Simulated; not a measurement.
**ThS: the effect of functional**

The system is ThS.

```
Th S
1.0
     0.00000    2.84100    2.84100
     2.84100    0.00000    2.84100
     2.84100    2.84100    0.00000
Th S
1 1
Direct
  0.00000 0.00000 0.00000
  0.50000 0.50000 0.50000
```

Alike in all runs:

```yaml
Program: an electronic-structure code
Task: band structure
Potentials_or_basis: built-in PAW
Cutoff: "420 eV (not typed: the program's choice for these potentials)"
k_mesh: 8 × 8 × 8
Occupations: fermi-dirac, width 0.05 eV
Spin: no spin polarisation
```

One run gave: pressure -1.8 GPa. Which functional did it use?
A. PBEsol
B. revPBE
C. RPBE
D. LDA
E. PBE

A.

```csv
functional,pressure (GPa)
LDA,-3.6
PBE,2.4
PBEsol,-1.8
RPBE,4.3
revPBE,3.7
```

Caveats: the PAW data sets come from PBE, with cores solved anew for the run's functional, which leaves a small shift of forces and pressure (some runs).

Time and hardware: 5 timed runs behind this (inputs of 2 atoms) took 1.6 to 2.5 s of wall time each (median 1.7 s), on 2 threads of Arm Neoverse V2. The hosts were shared with other jobs. The program was a development build.
